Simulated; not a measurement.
**Th: eigenvalues along the path**

```
Th
1.0
     0.00000    2.54215    2.54215
     2.54215    0.00000    2.54215
     2.54215    2.54215    0.00000
Th
1
Direct
  0.00000 0.00000 0.00000
```

The cell is COD entry 9008485, as deposited and not checked against the literature; nothing was relaxed.

No spin–orbit coupling, which matters for the heavy atoms here.

Method: DFT, PBE, all-electron LAPW, scalar-relativistic.

Numerical set-up: a Γ-centred 14×14×14 k mesh, Fermi–Dirac smearing of 0.05 eV, basis error target 1 meV/atom, no spin polarisation.

Path points, in fractions of the reciprocal vectors: Γ (0.000, 0.000, 0.000), X (0.500, 0.000, 0.500), U (0.625, 0.250, 0.625), K (0.375, 0.375, 0.750), L (0.500, 0.500, 0.500), W (0.500, 0.250, 0.750). Levels in eV from the Fermi level; bands 10 to 16, counted from the lowest band of the run. The gap is zero.

```
# k(1/Å) point b10 b11 b12 b13 b14 b15 b16
0.000 Γ -16.34 -16.34 -16.34 -4.74 0.56 1.26 1.26
0.154 - -16.45 -16.38 -16.38 -4.51 0.21 1.30 1.30
0.309 - -16.73 -16.47 -16.47 -3.87 -0.35 1.19 1.42
0.463 - -17.12 -16.61 -16.61 -3.01 -0.90 0.67 1.59
0.618 - -17.53 -16.77 -16.77 -2.34 -1.38 0.48 1.76
0.772 - -17.90 -16.92 -16.92 -2.32 -1.78 1.03 1.91
0.927 - -18.19 -17.05 -17.05 -2.66 -2.08 1.74 2.02
1.081 - -18.37 -17.13 -17.13 -2.95 -2.26 2.07 2.08
1.236 X -18.43 -17.16 -17.16 -3.05 -2.32 2.05 2.10
1.290 - -18.42 -17.17 -17.16 -3.03 -2.30 2.04 2.09
1.345 - -18.41 -17.21 -17.15 -2.97 -2.23 2.03 2.06
1.400 - -18.38 -17.26 -17.14 -2.88 -2.11 2.01 2.02
1.454 - -18.35 -17.33 -17.12 -2.78 -1.93 1.95 2.00
1.509 - -18.30 -17.41 -17.09 -2.67 -1.68 1.87 1.98
1.563 - -18.25 -17.50 -17.06 -2.55 -1.39 1.77 1.86
1.618 - -18.18 -17.60 -17.03 -2.43 -1.06 1.66 1.71
1.673 U -18.11 -17.69 -16.99 -2.30 -0.70 1.54 1.54
1.767 - -18.07 -17.73 -16.99 -2.16 -0.52 1.23 1.47
1.862 - -18.04 -17.73 -17.02 -1.88 -0.36 0.81 1.30
1.957 - -18.03 -17.70 -17.05 -1.53 -0.37 0.51 1.13
2.051 - -18.02 -17.69 -17.07 -1.30 -0.50 0.45 1.04
2.146 - -18.03 -17.70 -17.05 -1.53 -0.37 0.51 1.13
2.240 - -18.04 -17.73 -17.02 -1.88 -0.36 0.81 1.30
2.335 - -18.07 -17.73 -16.99 -2.16 -0.52 1.23 1.47
2.429 K -18.11 -17.69 -16.99 -2.30 -0.70 1.54 1.54
2.593 - -17.93 -17.85 -16.86 -1.87 0.17 0.89 1.31
2.757 - -18.04 -17.55 -16.73 -1.42 0.02 0.24 1.57
2.921 - -17.97 -17.24 -16.60 -1.33 -0.26 -0.20 1.43
3.085 - -17.72 -16.94 -16.50 -2.00 -0.52 0.21 1.39
3.249 - -17.32 -16.69 -16.42 -2.91 -0.51 0.74 1.34
3.413 - -16.86 -16.50 -16.38 -3.81 -0.25 1.16 1.29
3.576 - -16.49 -16.38 -16.35 -4.49 0.20 1.27 1.29
3.740 Γ -16.34 -16.34 -16.34 -4.74 0.56 1.26 1.26
3.874 - -16.45 -16.36 -16.36 -4.57 0.30 1.27 1.27
4.008 - -16.74 -16.39 -16.39 -4.11 -0.06 1.29 1.29
4.142 - -17.15 -16.44 -16.44 -3.51 -0.22 1.29 1.29
4.275 - -17.58 -16.49 -16.49 -3.03 0.01 1.17 1.24
4.409 - -17.99 -16.55 -16.55 -2.84 0.67 0.98 1.15
4.543 - -18.31 -16.60 -16.60 -2.84 0.82 1.06 1.06
4.677 - -18.51 -16.63 -16.63 -2.87 0.71 1.00 1.00
4.810 L -18.58 -16.64 -16.64 -2.89 0.68 0.97 0.97
4.920 - -18.56 -16.69 -16.65 -2.78 0.29 1.02 1.35
5.029 - -18.51 -16.84 -16.69 -2.46 -0.18 1.15 1.77
5.138 - -18.42 -17.05 -16.75 -2.00 -0.60 1.36 1.65
5.247 - -18.30 -17.28 -16.84 -1.48 -0.93 1.28 1.47
5.357 - -18.17 -17.51 -16.95 -1.16 -0.97 0.84 1.28
5.466 - -18.02 -17.69 -17.07 -1.30 -0.50 0.45 1.04
5.575 - -17.90 -17.81 -17.18 -1.37 -0.12 0.18 0.79
5.684 W -17.85 -17.85 -17.23 -1.38 0.08 0.08 0.64
5.762 - -17.97 -17.72 -17.22 -1.50 -0.40 0.56 0.75
5.839 - -18.08 -17.60 -17.22 -1.78 -0.86 1.01 1.02
5.916 - -18.18 -17.48 -17.21 -2.10 -1.28 1.33 1.40
5.993 - -18.27 -17.38 -17.19 -2.42 -1.64 1.61 1.69
6.071 - -18.34 -17.29 -17.18 -2.68 -1.93 1.83 1.89
6.148 - -18.39 -17.22 -17.17 -2.88 -2.15 1.98 2.00
6.225 - -18.42 -17.18 -17.17 -3.01 -2.28 2.04 2.07
6.302 X -18.43 -17.16 -17.16 -3.05 -2.32 2.05 2.10
```

Timing: the run behind this took 11 s on one thread (processor not recorded). The program was a development build.
